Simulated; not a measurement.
Set up this calculation, as the native input.

```yaml
Task: band structure
Functional: PBE
Potentials_or_basis: SPMS NC
Cutoff: "1034 eV (not typed: the program's choice for these potentials)"
k_mesh: 10 × 10 × 5
Occupations: fermi-dirac, width 0.05 eV
Spin: no spin polarisation
Path: "[[\"G\", \"Y\", \"F\", \"L\", \"I\"], [\"I1\", \"Z\", \"F1\"], [\"Y\", \"X1\"], [\"X\", \"G\", \"N\"], [\"M\", \"G\"]]"
Points_for_each_segment_of_the_path: 14
```

CuO (Tenorite):

```
Cu O
1.0
     2.34465   -1.71340    0.00000
     2.34465    1.71340    0.00000
    -0.86055    0.00000    5.05944
Cu O
2 2
Direct
  0.49680 0.00320 0.50000
  0.00320 0.49680 0.00000
  0.40560 0.57140 0.75370
  0.57140 0.40560 0.25370
```

One way to write it, as run:

input.yaml

```yaml
crystal:
  lattice:
    - [2.34465, -1.7134, 0.0]
    - [2.34465, 1.7134, 0.0]
    - [-0.8605543552, 0.0, 5.0594363927]
  atoms:
    - { symbol: Cu, position: [0.4968, 0.0032, 0.5] }
    - { symbol: Cu, position: [0.0032, 0.4968, 0.0] }
    - { symbol: O, position: [0.4056, 0.5714, 0.7537] }
    - { symbol: O, position: [0.5714, 0.4056, 0.2537] }
hamiltonian:
  xc: pbe
  pseudopotentials: { kind: nc, source: spms }
kpoints:
  mp_grid: { grid: [10, 10, 5] }
  band_path:
    path:
      - [[0.0, 0.0, 0.0], [-0.5, -0.5, 0.0], [-0.5249462874, -0.5249462874, 0.3256415493], [-0.5, -0.5, 0.5], [-0.6336780905, -0.3663219095, 0.5]]
      - [[-0.3663219095, 0.3663219095, 0.5], [0.0, 0.0, 0.5], [-0.4750537126, -0.4750537126, 0.6743584507]]
      - [[-0.5, -0.5, 0.0], [-0.6126314136, -0.3873685864, 0.0]]
      - [[-0.3873685864, 0.3873685864, 0.0], [0.0, 0.0, 0.0], [-0.5, 0.0, 0.0]]
      - [[-0.5, 0.0, 0.5], [0.0, 0.0, 0.0]]
    npoints: 14
scf:
  occupations: { method: fermi_dirac, width: 0.05 }
  n_extra_bands: 10
output:
  forces: true
  stress: true
  eigenvalues: true
  fatbands: true
  write_density: true
  write_potential: true
  elf: true
  volumetric_format: npy
```

Potentials or basis: SPMS NC.

Launch:

```sh
$ dft run input.yaml --threads 2 --pin off --max-ram 5632MiB --backend cpu --events-out ev --progress --plain --runs-dir out
```

It gave:

```json
{"Pressure": "6.1 GPa", "Largest force": "0.777 eV/Å", "Band gap on the k mesh": "none (metal or under the smearing width)"}
```

Caveat: the pressure holds a Pulay correction of +0.4 GPa for the finite cutoff; the run has no spin polarisation; semilocal functionals often make such compounds metallic where correlation or magnetic order opens a gap, which also shifts bond lengths.

Wall time 34 s on 2 threads of Intel(R) Xeon(R) 6975P-C (Granite Rapids), with other jobs on the host, peak memory 0.88 GiB.
